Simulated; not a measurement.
## TiRh under changes of volume

One of the cells (14.955 Å³/atom); the others are scaled copies at fixed shape and fractional positions:

```
Rh Ti
1.0
     2.98800    0.00000    0.00000
     0.00000    2.98800    0.00000
     0.00000    0.00000    3.35000
Rh Ti
1 1
Direct
  0.00000 0.00000 0.00000
  0.50000 0.50000 0.50000
```

| Item | Value |
| --- | --- |
| Program | unnamed code |
| Functional | PBEsol |
| Potentials or basis | built-in PAW earlier set |
| Cutoff | 740 eV (not typed: the program's choice for these potentials) |
| k mesh | 9 × 9 × 8 |
| Occupations | fermi-dirac, width 0.05 eV |
| Spin | no spin polarisation |

```tsv
volume (Å³/atom)	energy over the lowest point (meV/atom)	pressure (GPa)
14.057	6.72	6.1
14.356	0.00	1.3
14.656	1.65	-2.9
14.955	?	?
15.254	26.63	-10.1
15.553	48.45	-13.1
15.852	75.62	-15.8
```

Problem. What does the run at 14.955 Å³/atom give?

Solution. Energy over the lowest point 10.79 meV/atom; pressure -6.7 GPa.

Worked out: A Birch-Murnaghan fit of order 3 (a polynomial in V^(-2/3)) to the other rows has its minimum at 14.44 Å³/atom with B0 = V·E''(V) = 209 GPa and B' = 4.4 at fixed shape and positions, which overstates the stiffness. It gives 10.80 meV/atom at 14.955 Å³/atom, against the run's 10.79, and -dE/dV = -6.8 GPa, against -6.7.

Energies are extrapolated to zero smearing.

Caveats: the PAW data sets come from PBE, with cores solved anew for the run's functional, which leaves a small shift of forces and pressure.

Timing: 7 timed runs behind this (PBEsol single point; inputs of 2 atoms) needed 2 to 3.1 s of wall time each (median 2.6 s), on 2 threads of AMD EPYC 7R13 (Zen 3). Launch command: `dft run input.yaml --threads 2 --pin off --max-ram 5632MiB --backend cpu --events-out ev --progress --plain --runs-dir out`. The hosts were shared, so the times are rough. The program was a development build.
